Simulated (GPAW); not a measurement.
# Mo3Ir (Pm-3n) in GPAW: further runs, part 2 of 2

GPAW 26.7.0.

### 3 Relaxation of cell and atoms, PBEsol, target pressure 10 GPa, at which the enthalpy is minimised

File run.py:

```python
from ase import Atoms
from ase.filters import FrechetCellFilter
from ase.io import write
from ase.optimize import BFGS
from ase.units import GPa
from gpaw import GPAW, PW, setup_paths

setup_paths.insert(0, '.')

atoms = Atoms(['Ir', 'Ir', 'Mo', 'Mo', 'Mo', 'Mo', 'Mo', 'Mo'],
              cell=[[5.002782, 0.0, 0.0],
                    [0.0, 5.002782, 0.0],
                    [0.0, 0.0, 5.002782]],
              scaled_positions=[[0.0, 0.0, 0.0],
                                [0.5, 0.5, 0.5],
                                [0.0, 0.5, 0.75],
                                [0.0, 0.5, 0.25],
                                [0.75, 0.0, 0.5],
                                [0.25, 0.0, 0.5],
                                [0.5, 0.75, 0.0],
                                [0.5, 0.25, 0.0]],
              pbc=True)

calc = GPAW(mode=PW(600),
            xc='PBEsol',
            kpts={'size': (4, 4, 4), 'gamma': True},
            occupations={'name': 'fermi-dirac', 'width': 0.05},
            nbands=96,
            convergence={'density': 1e-05, 'forces': 0.0001},
            maxiter=150,
            txt='gpaw.txt')
atoms.calc = calc
opt = BFGS(FrechetCellFilter(atoms, scalar_pressure=10 * GPa), trajectory='relax.traj', logfile='-')
done = opt.run(fmax=0.02, steps=60)
calc.write('gs.gpw')
write('result.traj', atoms)
print('Converged:', done)
print('Cell:', atoms.cell.cellpar().round(4))
print('Volume:', round(atoms.get_volume(), 4))
print(atoms.get_scaled_positions().round(5))
```

Potentials or basis: PAW data sets generated in the run's folder for this functional, pw.

Run with:

```
> gpaw-setup -f PBEsol Ir Mo
> OMP_NUM_THREADS=1 python run.py
```

gpaw.txt:

```text
__  _  _
 | _ |_)|_||  |
 |__||  | ||/\| - 26.7.0

Input parameters:
  mode=PW(ecut=600.0),
  convergence={'density': 1e-05, 'forces': 0.0001},
  kpts=MonkhorstPack(size=(4, 4, 4), gamma=True),
  maxiter=150,
  nbands=96,
  occupations=Occupations(name='fermi-dirac', width=0.05),
  xc=XC(name='PBEsol')

Diagonalizing LCAO Hamiltonian
Converting LCAO to pw mode
    .-----------.
   /|           |
  / |           |
 *Mo|           |
 |  |           |
 |  |   Ir      |
 |MoMo----Mo----.
 | /     Mo    /
 |/     Mo    /
 Ir----------*

Atoms  # Å, Bohr magnetons
|   | symbol |        x |        y |        z |    initial magnetic moments |
|---|--------|----------|----------|----------|-----------------------------|
| 0 |     Ir | 0.000000 | 0.000000 | 0.000000 | ( 0.0000,  0.0000,  0.0000) |
| 1 |     Ir | 2.501391 | 2.501391 | 2.501391 | ( 0.0000,  0.0000,  0.0000) |
| 2 |     Mo | 0.000000 | 2.501391 | 3.752086 | ( 0.0000,  0.0000,  0.0000) |
| 3 |     Mo | 0.000000 | 2.501391 | 1.250695 | ( 0.0000,  0.0000,  0.0000) |
| 4 |     Mo | 3.752086 | 0.000000 | 2.501391 | ( 0.0000,  0.0000,  0.0000) |
| 5 |     Mo | 1.250695 | 0.000000 | 2.501391 | ( 0.0000,  0.0000,  0.0000) |
| 6 |     Mo | 2.501391 | 3.752086 | 0.000000 | ( 0.0000,  0.0000,  0.0000) |
| 7 |     Mo | 2.501391 | 1.250695 | 0.000000 | ( 0.0000,  0.0000,  0.0000) |

Unit cell  # Å
| periodic |        x |        y |        z |  lengths |    angles |
|----------|----------|----------|----------|----------|-----------|
|      yes | 5.002782 | 0.000000 | 0.000000 | 5.002782 | 90.000000 |
|      yes | 0.000000 | 5.002782 | 0.000000 | 5.002782 | 90.000000 |
|      yes | 0.000000 | 0.000000 | 5.002782 | 5.002782 | 90.000000 |

Number of symmetries: 24
Symmetry operations  # r_c * U_cc + t_c -> r_c
|    | kind |            matrix            |
|----|------|------------------------------|
|  0 |  E   |  1, 0, 0,  0, 1, 0,  0, 0, 1 |
|  1 |  σ   |  1, 0, 0,  0, 1, 0,  0, 0,-1 |
|  2 |  σ   |  1, 0, 0,  0,-1, 0,  0, 0, 1 |
|  3 |  C2  |  1, 0, 0,  0,-1, 0,  0, 0,-1 |
|  4 |  C3  |  0, 1, 0,  0, 0, 1,  1, 0, 0 |
|  5 |  S6  |  0, 1, 0,  0, 0, 1, -1, 0, 0 |
|  6 |  S6  |  0, 1, 0,  0, 0,-1,  1, 0, 0 |
|  7 |  C3  |  0, 1, 0,  0, 0,-1, -1, 0, 0 |
|  8 |  C3  |  0, 0, 1,  1, 0, 0,  0, 1, 0 |
[... 150 lines left out ...]
SCF iterations
|iter     | |      energy | eigst |  dens |force |
|---------|-|-------------|-------|-------|------|
|iter:   1| | -101.022399 | +0.54 |       |      |
|iter:   2| |  -99.173043 | -1.21 | -1.01 |      |
|iter:   3| |  -94.220705 | -1.01 | -1.07 |      |
|iter:   4| |  -93.511083 | -1.51 | -1.43 |      |
|iter:   5| |  -93.499676 | -2.75 | -1.99 |      |
|iter:   6| |  -93.512899c| -3.19 | -2.25 |      |
|iter:   7| |  -93.501810c| -3.73 | -2.49 |      |
|iter:   8| |  -93.503108c| -4.03 | -2.82 |      |
|iter:   9| |  -93.503223c| -4.89 | -3.48 |      |
|iter:  10| |  -93.503267c| -5.44 | -3.81 |      |
|iter:  11| |  -93.503269c| -6.18 | -4.70 |      |
|iter:  12| |  -93.503272c| -6.88 | -5.06c|      |
|iter:  13| |  -93.503272c| -7.48c| -5.46c|      |
|iter:  14| |  -93.503272c| -7.90c| -5.96c|-4.18c|

Converged in 14 steps
Energy contributions relative to reference atoms: (reference = -1629144.031047)
[... 50 lines left out ...]
Forces  # eV/Ang
|        x |        y |        z |
|----------|----------|----------|
|  0.00000 |  0.00000 |  0.00000 |  # Ir   0
| -0.00000 | -0.00000 | -0.00000 |  # Ir   1
| -0.00000 |  0.00000 |  0.00000 |  # Mo   2
|  0.00000 |  0.00000 | -0.00000 |  # Mo   3
|  0.00000 |  0.00000 |  0.00000 |  # Mo   4
| -0.00000 |  0.00000 |  0.00000 |  # Mo   5
[... 293 lines left out ...]
| 4 |     Mo |  3.663726 | -0.000000 |  2.442485 | ( 0.0000,  0.0000,  0.0000) |
| 5 |     Mo |  1.221243 | -0.000000 |  2.442485 | ( 0.0000,  0.0000,  0.0000) |
| 6 |     Mo |  2.442485 |  3.663726 |  0.000000 | ( 0.0000,  0.0000,  0.0000) |
| 7 |     Mo |  2.442485 |  1.221243 | -0.000000 | ( 0.0000,  0.0000,  0.0000) |

Unit cell  # Å
| periodic |        x |         y |        z |  lengths |    angles |
|----------|----------|-----------|----------|----------|-----------|
|      yes | 4.884969 | -0.000000 | 0.000000 | 4.884969 | 90.000000 |
|      yes | 0.000000 |  4.884969 | 0.000000 | 4.884969 | 90.000000 |
|      yes | 0.000000 | -0.000000 | 4.884969 | 4.884969 | 90.000000 |

Number of symmetries: 24
Symmetry operations  # r_c * U_cc + t_c -> r_c
|    | kind |            matrix            |
|----|------|------------------------------|
|  0 |  E   |  1, 0, 0,  0, 1, 0,  0, 0, 1 |
|  1 |  σ   |  1, 0, 0,  0, 1, 0,  0, 0,-1 |
|  2 |  σ   |  1, 0, 0,  0,-1, 0,  0, 0, 1 |
|  3 |  C2  |  1, 0, 0,  0,-1, 0,  0, 0,-1 |
|  4 |  C3  |  0, 1, 0,  0, 0, 1,  1, 0, 0 |
|  5 |  S6  |  0, 1, 0,  0, 0, 1, -1, 0, 0 |
|  6 |  S6  |  0, 1, 0,  0, 0,-1,  1, 0, 0 |
|  7 |  C3  |  0, 1, 0,  0, 0,-1, -1, 0, 0 |
|  8 |  C3  |  0, 0, 1,  1, 0, 0,  0, 1, 0 |
[... 208 lines left out ...]
No gap
No difference between direct/indirect transitions

Stress tensor  # eV/Ang^3
|         x |         y |         z |
|-----------|-----------|-----------|
| -0.072063 |  0.000000 |  0.000000 |
|  0.000000 | -0.072063 |  0.000000 |
|  0.000000 |  0.000000 | -0.072063 |

Forces  # eV/Ang
|        x |        y |        z |
|----------|----------|----------|
| -0.00000 |  0.00000 |  0.00000 |  # Ir   0
|  0.00000 |  0.00000 |  0.00000 |  # Ir   1
|  0.00000 |  0.00000 |  0.00006 |  # Mo   2
|  0.00000 |  0.00000 | -0.00006 |  # Mo   3
|  0.00006 |  0.00000 |  0.00000 |  # Mo   4
| -0.00006 |  0.00000 |  0.00000 |  # Mo   5
|  0.00000 |  0.00006 |  0.00000 |  # Mo   6
|  0.00000 | -0.00006 |  0.00000 |  # Mo   7

Interpolating wave functions to new cell

         Mo

               Ir
         MMo    Mo
                Mo

       Ir     Mo

Atoms  # Å, Bohr magnetons
|   | symbol |         x |         y |         z |    initial magnetic moments |
|---|--------|-----------|-----------|-----------|-----------------------------|
| 0 |     Ir | -0.000000 |  0.000000 | -0.000000 | ( 0.0000,  0.0000,  0.0000) |
| 1 |     Ir |  2.446386 |  2.446386 |  2.446386 | ( 0.0000,  0.0000,  0.0000) |
| 2 |     Mo |  0.000000 |  2.446386 |  3.669578 | ( 0.0000,  0.0000,  0.0000) |
| 3 |     Mo |  0.000000 |  2.446386 |  1.223193 | ( 0.0000,  0.0000,  0.0000) |
| 4 |     Mo |  3.669578 | -0.000000 |  2.446386 | ( 0.0000,  0.0000,  0.0000) |
| 5 |     Mo |  1.223193 |  0.000000 |  2.446386 | ( 0.0000,  0.0000,  0.0000) |
| 6 |     Mo |  2.446386 |  3.669578 |  0.000000 | ( 0.0000,  0.0000,  0.0000) |
| 7 |     Mo |  2.446386 |  1.223193 | -0.000000 | ( 0.0000,  0.0000,  0.0000) |

Unit cell  # Å
| periodic |        x |         y |         z |  lengths |    angles |
|----------|----------|-----------|-----------|----------|-----------|
|      yes | 4.892771 | -0.000000 | -0.000000 | 4.892771 | 90.000000 |
|      yes | 0.000000 |  4.892771 | -0.000000 | 4.892771 | 90.000000 |
|      yes | 0.000000 | -0.000000 |  4.892771 | 4.892771 | 90.000000 |

Number of symmetries: 24
Symmetry operations  # r_c * U_cc + t_c -> r_c
|    | kind |            matrix            |
|----|------|------------------------------|
|  0 |  E   |  1, 0, 0,  0, 1, 0,  0, 0, 1 |
|  1 |  σ   |  1, 0, 0,  0, 1, 0,  0, 0,-1 |
|  2 |  σ   |  1, 0, 0,  0,-1, 0,  0, 0, 1 |
|  3 |  C2  |  1, 0, 0,  0,-1, 0,  0, 0,-1 |
|  4 |  C3  |  0, 1, 0,  0, 0, 1,  1, 0, 0 |
|  5 |  S6  |  0, 1, 0,  0, 0, 1, -1, 0, 0 |
|  6 |  S6  |  0, 1, 0,  0, 0,-1,  1, 0, 0 |
|  7 |  C3  |  0, 1, 0,  0, 0,-1, -1, 0, 0 |
|  8 |  C3  |  0, 0, 1,  1, 0, 0,  0, 1, 0 |
[... 150 lines left out ...]
SCF iterations
|iter     | |      energy | eigst |  dens |force |
|---------|-|-------------|-------|-------|------|
|iter:   1| |  -93.534321 | -2.21 |       |      |
|iter:   2| |  -93.532915 | -3.84 | -2.54 |      |
|iter:   3| |  -93.528816c| -3.95 | -2.59 |      |
|iter:   4| |  -93.527827c| -4.74 | -2.96 |      |
|iter:   5| |  -93.528005c| -5.93 | -3.58 |      |
|iter:   6| |  -93.528172c| -5.56 | -3.74 |      |
|iter:   7| |  -93.528172c| -6.49 | -4.23 |      |
|iter:   8| |  -93.528166c| -7.19 | -4.33 |      |
|iter:   9| |  -93.528166c| -7.63c| -5.12c|      |
|iter:  10| |  -93.528166c| -8.05c| -5.51c|-3.95 |
|iter:  11| |  -93.528166c| -8.42c| -6.42c|-4.21c|

Converged in 11 steps
Energy contributions relative to reference atoms: (reference = -1629144.031047)

Energy contributions:
  Kinetic:         -38.539788
  Coulomb:          12.278952
  Zero:             -2.253985
  External:          0.000000
  Xc:              -64.950808
  Entropy:          -0.125077
  Spinorbit:         0.000000
  ----------------------------
  Free energy:     -93.590705
  Extrapolated:    -93.528166
[... 28 lines left out ...]
No gap
No difference between direct/indirect transitions

Stress tensor  # eV/Ang^3
|         x |         y |         z |
|-----------|-----------|-----------|
| -0.061803 |  0.000000 |  0.000000 |
|  0.000000 | -0.061803 |  0.000000 |
|  0.000000 |  0.000000 | -0.061803 |

Forces  # eV/Ang
|        x |        y |        z |
|----------|----------|----------|
|  0.00000 |  0.00000 |  0.00000 |  # Ir   0
|  0.00000 |  0.00000 |  0.00000 |  # Ir   1
|  0.00000 |  0.00000 |  0.00004 |  # Mo   2
|  0.00000 |  0.00000 | -0.00004 |  # Mo   3
|  0.00004 |  0.00000 |  0.00000 |  # Mo   4
| -0.00004 |  0.00000 |  0.00000 |  # Mo   5
|  0.00000 |  0.00004 |  0.00000 |  # Mo   6
|  0.00000 | -0.00004 |  0.00000 |  # Mo   7

# Writing to gs.gpw (mode='')
```

Wall time 8 min (1 thread of Arm Neoverse V1, shared host); peak memory 0.38 GiB.

Results:

```yaml
Free_energy: -93.5907 eV
Relaxed_volume: 14.64 Å³/atom
Relaxed_cell: a = 4.893 Å, b = 4.893 Å, c = 4.893 Å, α = 90.00°, β = 90.00°, γ = 90.00°
Space_group_after_relaxing_to_0.05_Å: Pm-3n (No. 223)
Energy_change_on_relaxing_the_enthalpy_is_what_falls: -3.1 meV/atom
Ionic_steps: 4
Pressure_after_relaxing: 9.9 GPa
Band_gap_on_the_k_mesh: none (metal or under the smearing width)
```

Step by step:
| step | energy change (eV) | largest force (eV/Å) | pressure (GPa) | volume (Å³) |
| --- | --- | --- | --- | --- |
| 1 | 0.0000 | 0.0000 | -9.81 | 125.21 |
| 2 | -0.0677 | 0.0000 | -7.11 | 123.92 |
| 3 | 0.0126 | 0.0001 | 11.55 | 116.57 |
| 4 | -0.0249 | 0.0000 | 9.90 | 117.13 |

Final structure:
```cif
data_structure
_symmetry_space_group_name_H-M 'P 1'
_symmetry_Int_Tables_number 1
_cell_length_a 4.8928
_cell_length_b 4.8928
_cell_length_c 4.8928
_cell_angle_alpha 90.000
_cell_angle_beta 90.000
_cell_angle_gamma 90.000
_cell_volume 117.13
loop_
_atom_site_label
_atom_site_type_symbol
_atom_site_fract_x
_atom_site_fract_y
_atom_site_fract_z
_atom_site_occupancy
Ir1 Ir 0.00000 0.00000 0.00000 1
Ir2 Ir 0.50000 0.50000 0.50000 1
Mo1 Mo 0.00000 0.50000 0.75000 1
Mo2 Mo 0.00000 0.50000 0.25000 1
Mo3 Mo 0.75000 0.00000 0.50000 1
Mo4 Mo 0.25000 0.00000 0.50000 1
Mo5 Mo 0.50000 0.75000 0.00000 1
Mo6 Mo 0.50000 0.25000 0.00000 1
```

Levels at points of the mesh, in eV from the Fermi level:
| k point | band 55 | band 56 | band 57 | band 58 | band 59 | band 60 |
| --- | --- | --- | --- | --- | --- | --- |
| (0.00, 0.00, 0.00) | -1.49 | 0.07 | 0.07 | 0.16 | 0.16 | 0.16 |
| (0.50, 0.00, 0.00) | -0.59 | -0.59 | -0.50 | -0.50 | 0.02 | 0.02 |
| (0.50, 0.50, 0.00) | -0.73 | -0.07 | 0.25 | 0.35 | 0.49 | 0.49 |
| (0.50, 0.50, 0.50) | 0.33 | 0.33 | 0.33 | 0.33 | 0.33 | 0.33 |

Caveat: the real-space grid changes only in steps as the cell moves. Spin-orbit coupling is left out, which matters for the levels of Ir.
